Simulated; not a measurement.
Crystal: CaP2Pd2.

```
Pd Ca P
1.0
    -2.07773    2.07773    4.83534
     2.07773   -2.07773    4.83534
     2.07773    2.07773   -4.83534
Pd Ca P
2 1 2
Direct
  0.25000 0.75000 0.50000
  0.75000 0.25000 0.50000
  0.00000 0.00000 0.00000
  0.38810 0.38810 0.00000
  0.61190 0.61190 0.00000
```

The cell comes from a database or a generator and needn't be the stable form of this composition.

```yaml
Program: an electronic-structure code
Task: single point
Functional: PBE
Potentials_or_basis: built-in PAW
Cutoff: "420 eV (not typed: the program's choice for these potentials)"
k_mesh: 9 × 9 × 9
Occupations: fermi-dirac, width 0.05 eV
Spin: no spin polarisation
```

On this cell: pressure 1.9 GPa; largest force 0.112 eV/Å; band gap on the k mesh none (metal or under the smearing width).

The same run follows on a disturbed copy (atoms moved at random, drawn with an rms of 0.05 Å):

```xyz
5
Lattice="-2.0777 2.0777 4.8353 2.0777 -2.0777 4.8353 2.0777 2.0777 -4.8353" Properties=species:S:1:pos:R:3 pbc="T T T"
Pd    2.0004   -0.0181    2.4033
Pd    0.0061    2.0939    2.3867
Ca   -0.0170   -0.0275    0.0111
P    -0.0185    0.0183    3.7667
P     0.0183    0.0052    5.8974
```

Problem. What does the disturbed cell give?

Solution. The energy (extrapolated to zero smearing) moves by +6.6 meV/atom; pressure 2.0 GPa; largest force 0.608 eV/Å; band gap on the k mesh none (metal or under the smearing width).

Forces in eV/Å, atoms in the order of the input:
```
Pd   0.362  0.135  0.085
Pd  -0.117 -0.084  0.144
Ca   0.025  0.139 -0.150
P   -0.151 -0.077 -0.584
P   -0.119 -0.114  0.505
```

Stress tensor (GPa, compression positive):
```
 1.47  0.14 -0.10
 0.14  1.35  0.06
-0.10  0.06  3.16
```

Cost: of two timed runs behind this (PBE single point; inputs of 5 atoms), the shorter needed 9.3 s of wall time and the longer 61 s, on 2 threads of Intel Xeon at 2.7 GHz. Launch command: `dft run input.yaml --threads 2 --pin off --max-ram 5120MiB --backend cpu --events-out ev --progress --plain --runs-dir out`. The hosts were shared with other jobs. The program was a development build.
